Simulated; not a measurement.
YSb under strain

Theory: DFT PBEsol, scalar-relativistic, plane waves, PAW. Run with 420 eV cutoff, 12×12×10 k-mesh, Gaussian smearing of 0.10 eV, no spin polarisation.

Starting point, cell and atoms relaxed:

```yaml
crystal:
  lattice:
    - [3.05851, 3.05851, 0.00000]
    - [-3.05851, 3.05851, 0.00000]
    - [0.00000, 0.00000, 6.11703]
  atoms:
    - { symbol: Y, position: [0.50000, 0.50000, 0.00000] }
    - { symbol: Y, position: [0.00000, 0.00000, 0.50000] }
    - { symbol: Sb, position: [0.00000, 0.00000, 0.00000] }
    - { symbol: Sb, position: [0.50000, 0.50000, 0.50000] }
```

Deformation: all cell vectors scaled alike, the atoms relaxed, all within the symmetry that the strain leaves. Energies are extrapolated to zero smearing.

| strain (%) | ΔE (meV/atom) | a (Å) | b (Å) | c (Å) |
| --- | --- | --- | --- | --- |
| -6.0 | 227.9 | 4.066 | 4.066 | 5.750 |
| -4.0 | 95.1 | 4.152 | 4.152 | 5.872 |
| -2.0 | 22.3 | 4.239 | 4.239 | 5.995 |
| +0.0 | 0.0 | 4.325 | 4.325 | 6.117 |
| +2.0 | 19.9 | 4.412 | 4.412 | 6.239 |
| +4.0 | 75.0 | 4.498 | 4.498 | 6.362 |
| +6.0 | 158.9 | 4.585 | 4.585 | 6.484 |

**Question.** What stiffness (1/V) d²E/dε² at zero strain does a cubic fit over all points give?

**Answer.** A cubic fit gives (1/V) d²E/dε² = 602 GPa at zero strain (nine times the bulk modulus at fixed shape).

Cost: 7 runs of about 1.7 core-minutes in all, on Intel Xeon 6975P-C (Granite Rapids) (shared hosts).